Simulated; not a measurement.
Crystal: InAg3.

```
CELL_PARAMETERS angstrom
4.14400 0.00000 0.00000
0.00000 4.14400 0.00000
0.00000 0.00000 4.14400
ATOMIC_POSITIONS crystal
In 0.00000 0.00000 0.00000
Ag 0.50000 0.50000 0.00000
Ag 0.50000 0.00000 0.50000
Ag 0.00000 0.50000 0.50000
```

Base run:

| Quantity | Value |
| --- | --- |
| Program | unnamed code |
| Functional | LDA |
| Potentials or basis | all-electron LAPW, scalar-relativistic |
| Cutoff | 216 eV |
| Density cutoff | 862 eV |
| Basis error allowed | 0.002 eV/atom |
| k mesh | 7 × 7 × 7 |
| Occupations | fermi-dirac, width 0.05 eV |
| Spin | no spin polarisation |

Its results: pressure -4.6 GPa.

Q: After a change of settings the same cell gave: pressure 3.0 GPa. Which change was it?
A. functional from LDA to PBEsol
B. functional from LDA to r2SCAN
C. functional from LDA to PBEsol; basis error allowed from 0.002 eV/atom to 0.001 eV/atom

A: B.

Not every run made on this cell is shown here.

Run times: 4 timed runs behind this (inputs of 4 atoms) took 12 to 35 s of wall time each, on 2 threads of Arm Neoverse N1 or Arm Neoverse V2. The hosts were shared, and the program was a development build.
